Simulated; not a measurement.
Mo2C under changes of volume

One of the cells (12.507 Å³/atom); the others are scaled copies at fixed shape and fractional positions:

```
CELL_PARAMETERS angstrom
3.05605 0.00000 0.00000
-1.52802 2.64662 0.00000
0.00000 0.00000 4.63896
ATOMIC_POSITIONS crystal
Mo 0.66667 0.33333 0.75023
Mo 0.33333 0.66667 0.24977
C 0.00000 0.00000 0.50000
```

The cell comes from a database or a generator and needn't be the stable form of this composition.

```yaml
Program: an electronic-structure code
Functional: PBE
Potentials_or_basis: built-in PAW
Cutoff: "420 eV (not typed: the program's choice for these potentials)"
k_mesh: 10 × 10 × 6
Occupations: fermi-dirac, width 0.05 eV
Spin: no spin polarisation
```

```tsv
volume (Å³/atom)	energy over the lowest point (meV/atom)	pressure (GPa)	largest force (eV/Å)
11.757	56.92	23.6	0.738
12.007	26.51	15.6	0.490
12.257	7.93	8.4	0.262
12.507	0.00	2.0	0.050
12.757	1.62	-3.9	0.145
13.007	?	?	?
13.257	29.85	-13.8	0.493
```

Task: What does the run at 13.007 Å³/atom give?

Result: Energy over the lowest point 11.87 meV/atom; pressure -9.1 GPa; largest force 0.326 eV/Å.

Worked out: A Birch-Murnaghan fit of order 3 (a polynomial in V^(-2/3)) to the other rows has its minimum at 12.59 Å³/atom with B0 = V·E''(V) = 298 GPa and B' = 4.3 at fixed shape and positions, which overstates the stiffness. It gives 11.86 meV/atom at 13.007 Å³/atom, against the run's 11.87, and -dE/dV = -9.1 GPa, against -9.1.

Energies are extrapolated to zero smearing.

Timing: 7 timed runs behind this (PBE single point; inputs of 3 atoms) needed 1.9 to 3.2 s of wall time each (median 2.6 s), on 2 threads of Intel Xeon at 2.7 GHz. Launch command: `dft run input.yaml --threads 2 --pin off --max-ram 5120MiB --backend cpu --events-out ev --progress --plain --runs-dir out`. The hosts were shared, and the program was a development build.
